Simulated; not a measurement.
Crystal: B2W.

```xyz
3
Lattice="3.0200 0.0000 0.0000 -1.5100 2.6154 0.0000 0.0000 0.0000 3.0500" Properties=species:S:1:pos:R:3 pbc="T T T"
W     0.0000    0.0000    0.0000
B     1.5100    0.8718    1.5250
B     0.0000    1.7436    1.5250
```

- Program: an electronic-structure code
- Task: relaxation of cell and atoms
- Functional: PBE
- Dispersion: D3(BJ)
- Potentials or basis: built-in PAW
- Cutoff: 420 eV (not typed: the program's choice for these potentials)
- k mesh: 10 × 10 × 9
- Occupations: fermi-dirac, width 0.05 eV
- Spin: no spin polarisation

At the start: volume 8.03 Å³/atom.

Where does the relaxation end?

It ends after 9 steps and the volume is 8.64 Å³/atom (+7.6 %); space group P6/mmm (No. 191, to 0.05 Å).

Step by step:
```tsv
step	energy change (eV)	largest force (eV/Å)	volume (Å³)
1	0.0000	0.0000	24.09
2	-0.1858	0.0000	25.70
3	-0.2034	0.0000	25.91
4	-0.2138	0.0000	25.95
5	-0.2142	0.0000	25.92
6	-0.2142	0.0000	25.92
7	-0.2189	0.0000	25.92
8	-0.2189	0.0000	25.93
9	-0.2189	0.0000	25.93
```

Final structure:
```
W B
1.0
     3.00560    0.00000    0.00000
    -1.50280    2.60293    0.00000
     0.00000    0.00000    3.31457
W B
1 2
Direct
  0.00000 0.00000 0.00000
  0.66667 0.33333 0.50000
  0.33333 0.66667 0.50000
```

Caveat: the plane-wave basis is chosen anew once the cell has moved, so the energies of steps on either side of that aren't comparable; pairwise dispersion overbinds metals, which lowers pressure and volume.

A run of the PBE+D3(BJ) cell relaxation behind this (3 atoms in its input) needed 12 s of wall time on one thread of Intel Xeon at 2.3 GHz, with a peak memory of 0.35 GiB. The command was `dft run input.yaml --threads 1 --pin off --max-ram 3584MiB --backend cpu --events-out ev --progress --plain --runs-dir out`. The host was shared, so the time is rough. The program was a development build.
